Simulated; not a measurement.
Bands of LaZn5

```
La Zn
1.0
     5.46540    0.00000    0.00000
    -2.73270    4.73318    0.00000
     0.00000    0.00000    4.25740
La Zn
1 5
Direct
  0.00000 0.00000 0.00000
  0.33333 0.66667 0.00000
  0.66667 0.33333 0.00000
  0.50000 0.00000 0.50000
  0.50000 0.50000 0.50000
  0.00000 0.50000 0.50000
```

Atoms are numbered in the order listed.

The structure is an experimental refinement, used without relaxation.

No spin–orbit coupling, which matters for the heavy atoms here.

Method: DFT, PBE, all-electron LAPW, scalar-relativistic.

The runs use a Γ-centred 7×7×8 k mesh, Fermi–Dirac smearing of 0.08 eV, basis error target 1 meV/atom, no spin polarisation.

Points in fractions of the reciprocal vectors of this cell: Γ (0, 0, 0), M (0.5, 0, 0), K (0.333, 0.333, 0), A (0, 0, 0.5), L (0.5, 0, 0.5), H (0.333, 0.333, 0.5). The path joins them by straight lines in the order Γ–M–K–Γ–A–L–H–A–L; legs that retrace an earlier one aren't tabulated. Energies are in eV from the Fermi level.

Task: List the levels at K between -5 and 3 eV.

Result: -4.37, -0.18, -0.07 (×2), -0.03 (×2), 1.54 (×2), 1.81, 1.91, 2.03, 2.04 (×2), 3.00 (×2).

Task: List the levels at L between -5 and 3 eV.

Result: -4.73, -4.64, -4.32, -1.87, -0.64, -0.18, 0.76, 1.49, 1.80 (×2), 1.90, 2.04, 2.09, 2.13, 2.22.

Task: List the levels at A between -5 and 3 eV.

Result: -2.22, -1.97 (×2), -1.05 (×2), -0.50, 0.13 (×2), 1.88, 1.98, 2.05 (×2), 2.42 (×2), 2.46.

Task: What is the band gap?

Result: none: with an odd electron count and no spin polarisation the bands can't all be full, a metal in this set-up (spin order or a larger cell could open a gap).

Cost: the run behind this (6 atoms in its input) took 77 s of wall time on 2 threads (processor not recorded). The program was a development build.
